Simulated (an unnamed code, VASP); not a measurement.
This is a calculation of CdO (Monteponite) for the unnamed code.

input.yaml

```yaml
crystal:
  lattice:
    - [0.0, 2.3495, 2.3495]
    - [2.3495, 0.0, 2.3495]
    - [2.3495, 2.3495, 0.0]
  atoms:
    - { symbol: Cd, position: [0.0, 0.0, 0.0] }
    - { symbol: O, position: [0.5, 0.5, 0.5] }
hamiltonian:
  xc: pbe
  pseudopotentials: { kind: paw }
  dispersion: d3bj
kpoints:
  mp_grid: { grid: [10, 10, 10] }
scf:
  occupations: { method: fermi_dirac, width: 0.05 }
output:
  forces: true
  stress: true
relax:
  f_tol: 0.01
  max_steps: 40
  cell: { stress_tol: 0.05 }
```

Potentials or basis: unnamed-code PAW.

Run with:

```bash
$ dft run input.yaml --threads 2 --pin off --max-ram 5632MiB --backend cpu --events-out ev --progress --plain --runs-dir out
```

**Question.** Set up the same calculation for VASP 6.6.1. Potentials there: VASP PAW PBE potentials, release 64 (Cd, O).

**Answer.** As run (the cutoff follows the program's own potentials):

INCAR

```
  ALGO = Normal
  EDIFF = 1E-6
  EDIFFG = -0.01
  ENCUT = 600
  GGA = PE
  IBRION = 2
  ISIF = 3
  ISMEAR = -1
  IVDW = 12
  LASPH = True
  LCHARG = False
  LREAL = False
  LWAVE = False
  NELM = 100
  NSW = 40
  PREC = Accurate
  SIGMA = 0.05
```

The input KPOINTS:

```
k-points
0
Gamma
  10 10 10
```

POSCAR

```
CdO
1.0
    0.0000000000      2.3495000000      2.3495000000
    2.3495000000      0.0000000000      2.3495000000
    2.3495000000      2.3495000000      0.0000000000
Cd O
1 1
Direct
    0.0000000000      0.0000000000      0.0000000000
    0.5000000000      0.5000000000      0.5000000000
```

Potentials or basis: VASP PAW PBE potentials, release 64 (Cd, O).

Launch:

```bash
$ cat potpaw_PBE.64/Cd/POTCAR potpaw_PBE.64/O/POTCAR > POTCAR
$ mpirun -np 1 vasp_std > vasp.out
```

Both were run:

|  | VASP | unnamed code | unnamed code less VASP |
| --- | --- | --- | --- |
| relaxed volume (Å³/atom) | 13.31 | 13.20 | -0.113 |
| relaxed cell length with the largest relative difference (Å) | 3.352 | 3.342 | -0.0095 |
| energy change over the relaxation (meV/atom) | -4 | -2 | +2.2 |

The two sets of potentials don't hold the same shells in valence.

Caveats: pairwise dispersion overbinds metals, which lowers pressure and volume (VASP); the plane-wave basis is chosen anew once the cell has moved, so the energies of steps on either side of that aren't comparable (unnamed code); the pressure holds a Pulay correction of +0.5 GPa for the finite cutoff (unnamed code). Zero-point motion and thermal expansion aren't in these numbers.

Time and hardware:

|  | unnamed code | VASP |
| --- | --- | --- |
| wall time | 3.9 s | not given |
| run on | 2 threads | 1 core |
| processor | Arm Neoverse V1 | Intel Xeon 6975P-C (Granite Rapids) |
| launch command | `dft run input.yaml --threads 2 --pin off --max-ram 5632MiB --backend cpu --events-out ev --progress --plain --runs-dir out` | `mpirun -np 1 vasp_std > vasp.out` |

Each time is that of a single run on a shared host, so it is rough. The unnamed code's time covers its whole relaxation, of 6 steps. The unnamed code was a development build.
